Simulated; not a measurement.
## AlP under changes of volume

One of the cells (20.246 Å³/atom); the others are scaled copies at fixed shape and fractional positions:

```xyz
2
Lattice="0.0000 2.7255 2.7255 2.7255 0.0000 2.7255 2.7255 2.7255 0.0000" Properties=species:S:1:pos:R:3 pbc="T T T"
P     4.0882    4.0882    4.0882
Al    0.0000    0.0000    0.0000
```

```yaml
Program: an electronic-structure code
Functional: PBEsol
Potentials_or_basis: all-electron LAPW, scalar-relativistic
Cutoff: 241 eV (chosen from the basis error)
Basis_error_allowed: 0.0005 eV/atom
k_mesh: 8 × 8 × 8
Occupations: fermi-dirac, width 0.05 eV
Spin: no spin polarisation
```

```csv
volume (Å³/atom),energy over the lowest point (meV/atom),pressure (GPa),gap on the mesh (eV)
19.031,29.56,7.2,1.30
19.436,14.31,4.9,1.35
19.841,4.65,2.8,1.39
20.246,0.04,0.9,1.43
20.651,0.00,-0.8,1.47
21.056,?,?,?
21.461,11.90,-3.8,1.54
```

Task: What does the run at 21.056 Å³/atom give?

Result: Energy over the lowest point 4.09 meV/atom; pressure -2.4 GPa; gap on the mesh 1.51 eV.

Worked out: A Birch-Murnaghan fit of order 3 (a polynomial in V^(-2/3)) to the other rows has its minimum at 20.45 Å³/atom with B0 = V·E''(V) = 87 GPa and B' = 4.1. It gives 4.08 meV/atom at 21.056 Å³/atom, against the run's 4.09, and -dE/dV = -2.4 GPa, against -2.4. A straight line through the other rows of the gap, of slope 1.98 eV per unit of ln V, gives 1.51 eV, against the run's 1.51.

Energies are extrapolated to zero smearing.

A mesh can miss the band edges.

Cost: 7 timed runs behind this (PBEsol single point; inputs of 2 atoms) took 4.5 to 5.6 s of wall time each (median 4.8 s), on one thread of Intel Xeon Platinum 8375C (Ice Lake). Launch command: `dft run input.yaml --threads 1 --pin off --max-ram 3072MiB --backend cpu --events-out ev --progress --plain --runs-dir out`. The hosts were shared with other jobs. The program was a development build.
